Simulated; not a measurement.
## Notes on CuHgSBr

```yaml
crystal:
  lattice:
    - [10.15557, 0.00000, 0.00000]
    - [0.00000, 9.31830, 0.00000]
    - [0.00000, 0.00000, 4.19861]
  atoms:
    - { symbol: Hg, position: [0.25000, 0.22347, 0.50000] }
    - { symbol: Hg, position: [0.75000, 0.77653, 0.50000] }
    - { symbol: Br, position: [0.25000, 0.97790, 0.00000] }
    - { symbol: Br, position: [0.75000, 0.02210, 0.00000] }
    - { symbol: Hg, position: [0.50000, 0.50000, 0.50000] }
    - { symbol: Hg, position: [0.00000, 0.50000, 0.50000] }
    - { symbol: S, position: [0.48520, 0.24280, 0.50000] }
    - { symbol: S, position: [0.51480, 0.75720, 0.50000] }
    - { symbol: S, position: [0.98520, 0.75720, 0.50000] }
    - { symbol: S, position: [0.01480, 0.24280, 0.50000] }
    - { symbol: Br, position: [0.25000, 0.53710, 0.00000] }
    - { symbol: Br, position: [0.75000, 0.46290, 0.00000] }
    - { symbol: Cu, position: [0.57580, 0.20640, 0.00000] }
    - { symbol: Cu, position: [0.42420, 0.79360, 0.00000] }
    - { symbol: Cu, position: [0.07580, 0.79360, 0.00000] }
    - { symbol: Cu, position: [0.92420, 0.20640, 0.00000] }
```

Single point with PBE, no spin polarisation. Cutoff 420 eV, PAW datasets, 3×3×6 Γ-centred k mesh, fermi-dirac filling (width 0.1 eV).

**Band edges.** Within 0.7 eV of the edges, the states project mainly on Cu d (65 %), S p (16 %) and Br p (14 %) below the gap and on Hg s (27 %), S p (25 %) and Cu s (15 %) above it.
**Formation energy.** -0.28 eV an atom against the elements' usual phases (free molecules for gases, crystals otherwise, with no correction for O₂ or N₂), so it is bound against them; other compounds may still compete. Relaxing would lower it.
**Electronic structure.** The gap on the k mesh is 0.68 eV; the mesh may miss the band edges, so the true gap of this level can be smaller.
**Stress.** The pressure is 0.1 GPa (compression positive), so with the atoms held at these fractions the cell is close to zero pressure. The principal stresses -1.3, 0.8, 0.8 GPa differ, so its shape would change too.

Origin: a database entry at a rescaled volume. Caveats: an odd or shifted mesh can miss the band edges, so this level's true gap may be smaller; no spin-orbit coupling, which can shift this gap by tenths of an eV.

Timing: the run behind this (16 atoms in its input) needed 3 min of wall time on one thread (processor not recorded). The program was a development build.
